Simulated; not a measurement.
# Settings compared: Ga₂Au

The command:

```bash
dft run input.yaml --threads 1 --pin off --max-ram 2560MiB --backend cpu --events-out ev --progress --plain --runs-dir out
```

Input:

```yaml
crystal:
  lattice:
    - [0.0, 3.066462, 3.066462]
    - [3.066462, 0.0, 3.066462]
    - [3.066462, 3.066462, 0.0]
  atoms:
    - { symbol: Au, position: [0.0, 0.0, 0.0] }
    - { symbol: Ga, position: [0.25, 0.25, 0.25] }
    - { symbol: Ga, position: [0.75, 0.75, 0.75] }
  symmetry: { tolerance: 0.0003 }
kpoints:
  mp_grid: { grid: [5, 5, 5], shift: [0, 0, 0] }
magnetization:
  spin_polarized: false
scf:
  occupations: { method: fermi_dirac, width: 0.1312 }
hamiltonian:
  pseudopotentials: { kind: paw }
  xc: r2scan
basis:
  ecutwfc: 500
output:
  forces: true
  stress: true
  eigenvalues: true
```

Origin of the cell: a database entry, scaled a little.

Output of this run (shortened):

```
Pseudopotentials: kind: paw
Pseudopotential: Au, paw, valence charge 19, recommended cutoff 500 eV (meta_gga), Au.paw
Pseudopotential: Ga, paw, valence charge 13, recommended cutoff 500 eV (meta_gga), Ga.paw
Functional definition: r2SCAN
  exchange = r2scan_x(k0 = k0, k1 = k1, a1 = a1)
  correlation = r2scan_c
Crystal: 3 atoms, lattice volume = 57.669 Å³
Basis set: ecut = 500 eV, 1459 PW (Γ), exchange–correlation on 128×128×128 points (64 copies of the dense FFT grid, shifted against one another)
Bands: 27, of which v1, the nominal top of the filled ones, is band 23 counted from 1 (22 counted from 0)
Symmetry: 48 space group operations
Space group: Fm-3m (ITA 225), of the structure as read, at distance tolerance 1.2e-3 Å
[… 7 lines left out …]
Initial density: superposition of atomic densities (neutral atoms: chi_scale 0, normalization atom), corrected by the library's trained network
Functional: x = r2scan, c = r2scan; τ floored in thin density (d = 2e-4 eV/Å³)
SCF iter   1: F=—  HF=-20744.747997 eV  Δρ=1.20e-2  dr2=7.31e-2  dr2_τ=1.82e-2
SCF iter   2: F=—  HF=-20744.753599 eV  Δρ=6.14e-3  dr2=2.46e-2  dr2_τ=6.26e-3
SCF iter   3: F=—  HF=-20744.748202 eV  Δρ=7.83e-4  dr2=3.69e-4  dr2_τ=7.61e-5
SCF iter   4: F=—  HF=-20744.748124 eV  Δρ=7.36e-4  dr2=1.22e-4  dr2_τ=9.84e-6
SCF iter   5: F=—  HF=-20744.748118 eV  Δρ=2.34e-4  dr2=1.24e-5  dr2_τ=4.64e-7
SCF iter   6: F=—  HF=-20744.748091 eV  Δρ=4.92e-5  dr2=6.02e-7  dr2_τ=2.59e-8
SCF iter   7: F=-20744.748091 eV  HF=-20744.748091 eV  Δρ=5.12e-6  dr2=5.38e-9  dr2_τ=3.38e-10
SCF 1 converged in 7 iterations: F = -20744.748091 eV  dr2 = 5.38e-9
SCF converged after 7 iterations
Free energy (F): -20744.748091 eV
Harris-Foulkes:  -20744.748091 eV  (|F-HF|=6.94e-9)
Internal energy: -20744.691959 eV  (E = F + TS)
E sigma→0 (E₀):  -20744.720025 eV
Entropy (-TS):   -0.056132 eV (-18.711 meV/atom)
Fermi energy:    12.250999 eV
--- Per-component energies (eV) ---
  E_band       = -424.798480
  E_kinetic    = 833.014080
  E_local      = -6031.055077  (includes V_loc(G=0)·N_el)
  E_nonlocal   = 923.977626
  E_hartree    = 2733.903239
  E_xc         = -343.443547
  E_vxc        = -427.882347  (∫ρ·V_xc dr)
  E_paw        = -13734.718944  (= ΣΔE_a)
  E_vpaw       = -1218.721926  (= ΣTr[D̂ρ^β])
  E_aug_tail   = 0.000650  (compensation charges beyond the density's cutoff)
  E_vtau       = 28.065396  (kinetic-family band-sum trace: ∫τ·v_τ [+ j·A + Jᵃ·Aᵃ] dr)
  E_ewald      = -5124.887523
  E_core_change = -1.482463  (= ΣΔE_core)
  E_smearing   = -0.056132  (= −TS)
  Σ components = -20744.748091   (vs F -20744.748091, Δ=0.00e0)
--- Forces (eV/Å), atoms counted from 1 ---
  atom   1  Au    -0.000000     0.000000    -0.000000
  atom   2  Ga    -0.000000    -0.000000    -0.000000
  atom   3  Ga     0.000000    -0.000000    -0.000000
  max |Σ_I F_I| component: 4.16e-17 eV/Å
--- Stress (GPa, compression-positive) ---
       -0.996677       0.000000       0.000000
        0.000000      -0.996677      -0.000000
        0.000000       0.000000      -0.996677
  P = ⅓ Tr σ = -0.9967 GPa (-9.967 kbar)
```

The same input was run again with these changes:

1. `scf.occupations.width` 0.1312 → default; `scf.occupations.method` fermi_dirac → tetrahedron
2. `scf.lower_state_search` default → "off"; `accuracy` default → high
3. `basis.xc_grid` default → 4; `hamiltonian.xc` r2scan → pbesol
4. `total_charge` default → -6; `scf.max_iter` default → 50

| run | end | SCF iterations | P (GPa) | max force component (eV/Å) | moment (μB) | ΔE(σ→0) (meV/atom) |
| --- | --- | --- | --- | --- | --- | --- |
| base | converged | 7 | -1.00 | 0.000 | – | 0 |
| 1 | converged | 8 | -1.53 | 0.000 | – | 4.75 |
| 2 | converged | 9 | -1.00 | 0.000 | – | 0.00 |
| 3 | converged | 7 | -1.60 | 0.000 | – | – |
| 4 | converged | 11 | – | 0.000 | – | – |

Energies are compared only where functional, datasets, charge and starting cell are the same.

Not properties of the system: run 4 (a charge that the system can't hold).

Caveats of the base run: no moments, though an odd count or open d shells may carry them; no spin-orbit coupling, though heavy elements are present; the k mesh is coarse if the cell is a metal.

Run 1: forces and stress under tetrahedra may miss the slope of the energy.
Run 4: charged cell with a uniform background, whose pressure depends on convention.

The base run took 3.4 s on 1 thread of Arm Neoverse V1, on a shared host, peak memory 0.43 GiB, from the program's own first density.
